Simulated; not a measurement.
Runs of the program on Eu2O3. It takes space group P-3m1 (No. 164, trigonal). Conventional cell: a = 3.788 Å, b = 3.788 Å, c = 5.821 Å, α = 90.00°, β = 90.00°, γ = 120.00°. Around Eu (site symmetry 3m) lie 7 O at 2.27 to 2.60 Å. Around O (site symmetry 3m) lie 4 Eu at 2.27 to 2.38 Å. O (site symmetry -3m) has 6 Eu at 2.60 Å and 6 O at 2.98 Å as nearest neighbours. Measurements of this composition are mostly on another form, of space group No. 206.

| task | level | spin | cell | cutoff (eV) | points for each segment of the path | gap on the mesh (eV) | pressure (GPa) | moment (μB) | relaxed volume (Å³/atom) | largest force (eV/Å) |
| --- | --- | --- | --- | --- | --- | --- | --- | --- | --- | --- |
| band structure | PBEsol | non-collinear, ferromagnetic start, SOC | as given | 420 | 14 | none | -5.0 | 11.90 | - | 0.31 |
| band structure | LDA | collinear, ferromagnetic start | as given | 420 | 14 | none | -9.2 | 12.00 | - | 0.38 |
| relaxation of cell and atoms | r2SCAN | collinear, ferromagnetic start | relaxed | 500 | - | 0.17 | 0.0 | 12.00 | 14.35 | - |
| relaxation of cell and atoms | LDA | collinear, ferromagnetic start | relaxed | 420 | - | none | 0.0 | 12.00 | 13.54 | - |
| band structure | r2SCAN | collinear, ferromagnetic start | as given | 500 | 14 | (b) | (a) | 12.00 | - | 0.15 |

Alike in all rows: potentials or basis built-in PAW; k mesh 8 × 8 × 5; smearing fermi-dirac 0.05 eV.

Problem. Fill in the values left out.

Solution. (a) -1.6; (b) 0.15.

Caveats: without U or exact exchange the f levels are misplaced, which can close gaps and shift moments and volumes; the PAW data sets come from PBE, with cores solved anew for the run's functional, which leaves a small shift of forces and pressure; spin-orbit coupling is left out, which moves the levels of the heavy elements (some runs); the magnetic or orbital state may not be the lowest (some runs); the plane-wave basis is chosen anew once the cell has moved, so the energies of steps on either side of that aren't comparable (some runs); the thresholds are loose for stress (some runs); odd divisions of the mesh miss points on the zone boundary, where band edges often lie, so the gap on the mesh can be too wide (some runs).

A k mesh can miss the band edges, and rows without SOC leave out spin-orbit coupling on Eu.

A gap of «none» marks a metal or a gap under the smearing width.

Wall times with 5 atoms in the input: LDA band structure, 76 s; r2SCAN band structure, 99 s; LDA cell relaxation, 3.3 min; PBEsol band structure with spin-orbit coupling, 3.9 min; r2SCAN cell relaxation, 7.2 min. They ran on 2 threads of AMD EPYC (Zen 3) or Intel Xeon at 2.5 GHz (Skylake/Cascade Lake). Launch command: `dft run input.yaml --threads 2 --pin off --max-ram 5632MiB --backend cpu --events-out ev --progress --plain --runs-dir out`. This isn't a like-for-like benchmark. The hosts were shared, and the program was a development build.
